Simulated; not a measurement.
## Calculated with an electronic-structure code: CaIn₂P₂, settings compared

The input file (plane waves):

```yaml
crystal:
  lattice:
    - [2.035092, 3.524879, 0.0]
    - [-2.035092, 3.524879, 0.0]
    - [0.0, 0.0, 17.616552]
  atoms:
    - { symbol: Ca, position: [0.0, 0.0, 0.5] }
    - { symbol: Ca, position: [0.0, 0.0, 0.0] }
    - { symbol: In, position: [0.6667, 0.6666, 0.32934] }
    - { symbol: In, position: [0.3334, 0.3333, 0.82934] }
    - { symbol: In, position: [0.6667, 0.6666, 0.17066] }
    - { symbol: In, position: [0.3333, 0.3333, 0.67066] }
    - { symbol: P, position: [0.3333, 0.3334, 0.39679] }
    - { symbol: P, position: [0.6666, 0.6667, 0.89679] }
    - { symbol: P, position: [0.3333, 0.3334, 0.10321] }
    - { symbol: P, position: [0.6667, 0.6667, 0.60321] }
  symmetry: { tolerance: 0.0003 }
kpoints:
  mp_grid: { grid: [5, 5, 1], shift: [0, 0, 0] }
magnetization:
  spin_polarized: false
scf:
  occupations: { method: fermi_dirac, width: 0.0271 }
hamiltonian:
  pseudopotentials: { kind: paw }
  xc: pbe
basis:
  ecutwfc: 420
output:
  forces: true
  stress: true
  eigenvalues: true
```

The command:

```bash
dft run input.yaml --threads 1 --pin off --max-ram 2560MiB --backend cpu --events-out ev --progress --plain --runs-dir out
```

Origin of the cell: a database entry, scaled a little.

Output of this run (shortened):

```
Warning: the atoms were moved onto the symmetric positions of the space group found under crystal.symmetry.tolerance 3.0e-4 (fractional; no operation is sought that the atoms, as they stand i […]
Pseudopotentials: kind: paw
Pseudopotential: Ca, paw, valence charge 10, recommended cutoff 420 eV (normal), Ca.paw
Pseudopotential: In, paw, valence charge 13, recommended cutoff 420 eV (normal), In.paw
Pseudopotential: P, paw, valence charge 5, recommended cutoff 420 eV (normal), P.paw
Functional definition: PBE
  exchange = pbe_x(kappa = kappa, mu = beta*pi^2/3)
  correlation = pbe_c(beta = beta)
Crystal: 10 atoms, lattice volume = 252.743 Å³
Basis set: ecut = 420 eV, 4919 PW (Γ), exchange–correlation on 60×60×240 points (8 copies of the dense FFT grid, shifted against one another)
Bands: 56, of which v1, the nominal top of the filled ones, is band 46 counted from 1 (45 counted from 0)
Symmetry: 24 space group operations
[… 8 lines left out …]
Initial density: superposition of atomic densities (neutral atoms: chi_scale 0, normalization atom), corrected by the library's trained network
Functional: x = pbe(κ = 0.804, μ = 0.219515), c = pbe(β = 0.066725)
SCF iter   1: F=—  HF=-29053.883581 eV  Δρ=2.67e-3  dr2=3.79e-2
SCF iter   2: F=—  HF=-29053.879960 eV  Δρ=1.39e-3  dr2=6.10e-3  defer=16
SCF iter   3: F=—  HF=-29053.879545 eV  Δρ=5.52e-4  dr2=1.02e-3  defer=11
SCF iter   4: F=—  HF=-29053.879700 eV  Δρ=1.23e-4  dr2=5.35e-5  defer=11
SCF iter   5: F=—  HF=-29053.879780 eV  Δρ=3.06e-5  dr2=4.07e-6  defer=11
SCF iter   6: F=—  HF=-29053.879783 eV  Δρ=1.14e-5  dr2=2.95e-7  defer=11
SCF iter   7: F=-29053.879783 eV  HF=-29053.879783 eV  Δρ=2.52e-6  dr2=2.60e-8
SCF 1 converged in 7 iterations: F = -29053.879783 eV  dr2 = 2.60e-8
SCF converged after 7 iterations
Free energy (F): -29053.879783 eV
Harris-Foulkes:  -29053.879783 eV  (|F-HF|=2.68e-8)
Internal energy: -29053.879778 eV  (E = F + TS)
E sigma→0 (E₀):  -29053.879781 eV
Entropy (-TS):   -0.000005 eV (-0.000 meV/atom)
Fermi energy:    8.339740 eV
--- Per-component energies (eV) ---
  E_band       = -458.561090
  E_kinetic    = 1807.054524
  E_local      = -6889.992064  (includes V_loc(G=0)·N_el)
  E_nonlocal   = 1730.784164
  E_hartree    = 2625.223207
  E_xc         = -1382.335294
  E_vxc        = -983.584447  (∫ρ·V_xc dr)
  E_paw        = -20614.112675  (= ΣΔE_a)
  E_vpaw       = -1373.275460  (= ΣTr[D̂ρ^β])
  E_aug_tail   = 0.000101  (compensation charges beyond the density's cutoff)
  E_ewald      = -6330.501742
  E_smearing   = -0.000005  (= −TS)
  Σ components = -29053.879783   (vs F -29053.879783, Δ=0.00e0)
--- Forces (eV/Å), atoms counted from 1 ---
  atom   1  Ca    -0.000000    -0.000000     0.000000
  atom   2  Ca    -0.000000     0.000000     0.000000
  atom   3  In    -0.000000    -0.000000     0.091894
[… 2 lines left out …]
  atom   6  In     0.000000     0.000000    -0.091894
  atom   7  P     -0.000000    -0.000000     0.114181
  atom   8  P      0.000000    -0.000000     0.114181
  atom   9  P      0.000000     0.000000    -0.114181
  atom  10  P      0.000000    -0.000000    -0.114181
  max |Σ_I F_I| component: 3.01e-17 eV/Å
--- Stress (GPa, compression-positive) ---
        0.137698       0.000000       0.000000
        0.000000       0.137698       0.000000
        0.000000       0.000000      -0.002394
  P = ⅓ Tr σ = 0.0910 GPa (0.910 kbar)
```

The same input was run again with these changes:

1. `scf.occupations.width` 0.0271 → 0.001; `scf.occupations.method` fermi_dirac → methfessel_paxton
2. `scf.mixing.preconditioner` default → resta; `scf.convergence.dr2_threshold` default → 1.0e-08
3. `scf.mixing` default → { algorithm: anderson, beta: 0.001, ndim: 1 }; `scf.max_iter` default → 100

| run | end | SCF iterations | P (GPa) | max force component (eV/Å) | gap on mesh (eV) | moment (μB) | ΔE(σ→0) (meV/atom) |
| --- | --- | --- | --- | --- | --- | --- | --- |
| base | converged | 7 | 0.09 | 0.114 | 0.50 | – | 0 |
| 1 | converged | 7 | 0.09 | 0.114 | 0.50 | – | 0.00 |
| 2 | converged | 8 | 0.09 | 0.114 | 0.50 | – | 0.00 |
| 3 | converged | 37 | 0.09 | 0.114 | 0.50 | – | 0.00 |

Energies are compared only where functional, datasets, charge and starting cell are the same.

The base run ran for 6.1 s of wall time on 1 CPU thread(s) of a shared host, from the program's own first density.
